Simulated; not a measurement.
## Sn2Pt under changes of volume

One of the cells (22.102 Å³/atom); the others are scaled copies at fixed shape and fractional positions:

```
Pt Sn
1.0
     0.00000    3.21250    3.21250
     3.21250    0.00000    3.21250
     3.21250    3.21250    0.00000
Pt Sn
1 2
Direct
  0.00000 0.00000 0.00000
  0.75000 0.75000 0.75000
  0.25000 0.25000 0.25000
```

* Program: an electronic-structure code
* Functional: r2SCAN
* Potentials or basis: all-electron LAPW, scalar-relativistic
* Cutoff: 245 eV (chosen from the basis error)
* Basis error allowed: 0.002 eV/atom
* k mesh: 7 × 7 × 7
* Occupations: fermi-dirac, width 0.05 eV
* Spin: no spin polarisation

```tsv
volume (Å³/atom)	energy over the lowest point (meV/atom)	pressure (GPa)
20.776	67.47	12.0
21.218	38.64	8.7
21.660	18.30	5.8
22.102	5.69	3.2
22.544	0.00	0.9
22.986	?	?
23.428	6.61	-3.1
```

What does the run at 22.986 Å³/atom give?

Energy over the lowest point 0.53 meV/atom; pressure -1.2 GPa.

Worked out: A Birch-Murnaghan fit of order 3 (a polynomial in V^(-2/3)) to the other rows has its minimum at 22.72 Å³/atom with B0 = V·E''(V) = 111 GPa and B' = 4.4. It gives 0.50 meV/atom at 22.986 Å³/atom, against the run's 0.53, and -dE/dV = -1.2 GPa, against -1.2.

Energies are extrapolated to zero smearing.

Time and hardware: 7 timed runs behind this (r2SCAN single point; inputs of 3 atoms) took 8.4 to 9.7 s of wall time each (median 9.1 s), on 2 threads of AMD EPYC 7R43 (Zen 3). Launch command: `dft run input.yaml --threads 2 --pin off --max-ram 6144MiB --backend cpu --events-out ev --progress --plain --runs-dir out`. The hosts were shared, and the program was a development build.
